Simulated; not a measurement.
The system is BaSrO2.

```
Ba Sr O
1.0
     1.91058    1.10307    6.25699
    -1.91058    1.10307    6.25699
     0.00000   -2.20615    6.25699
Ba Sr O
1 1 2
Direct
  0.00000 0.00000 0.00000
  0.50000 0.50000 0.50000
  0.24450 0.24450 0.24450
  0.75550 0.75550 0.75550
```

The cell comes from a database or a generator and needn't be the stable form of this composition.

| Quantity | Value |
| --- | --- |
| Program | unnamed code |
| Task | single point |
| Functional | PBE |
| Potentials or basis | built-in PAW |
| Cutoff | 420 eV (not typed: the program's choice for these potentials) |
| k mesh | 8 × 8 × 8 |
| Occupations | fermi-dirac, width 0.05 eV |
| Spin | no spin polarisation |

On this cell: pressure -1.0 GPa; largest force 0.123 eV/Å; band gap on the k mesh 2.67 eV, direct.

The same run follows on a disturbed copy (atoms moved at random, drawn with an rms of 0.05 Å):

```xyz
4
Lattice="1.9106 1.1031 6.2570 -1.9106 1.1031 6.2570 0.0000 -2.2061 6.2570" Properties=species:S:1:pos:R:3 pbc="T T T"
Ba    0.0092   -0.0053    0.0118
Sr    0.0082   -0.0216    9.3400
O     0.0457   -0.0556    4.5992
O     0.0197   -0.0222   14.2607
```

Task: What does the disturbed cell give?

Result: The energy moves by +9.5 meV/atom; pressure -1.0 GPa; largest force 0.511 eV/Å; band gap on the k mesh 2.58 eV, direct.

Forces in eV/Å, atoms in the order of the input:
```
Ba   0.005 -0.023 -0.360
Sr   0.030 -0.003  0.502
O   -0.047  0.059  0.368
O    0.012 -0.032 -0.510
```

Stress tensor (GPa, compression positive):
```
-1.06  0.05 -0.01
 0.05 -0.94  0.01
-0.01  0.01 -1.02
```

Caveats: spin-orbit coupling is left out, which moves the levels of the heavy elements.

A k mesh can miss the band edges.

Time and hardware: of two timed runs behind this (PBE single point; inputs of 4 atoms), the shorter took 2.8 s of wall time and the longer 17 s, on 2 threads of Intel Xeon at 2.6 GHz (Ice Lake). Launch command: `dft run input.yaml --threads 2 --pin off --max-ram 5120MiB --backend cpu --events-out ev --progress --plain --runs-dir out`. The hosts were shared with other jobs. The program was a development build.
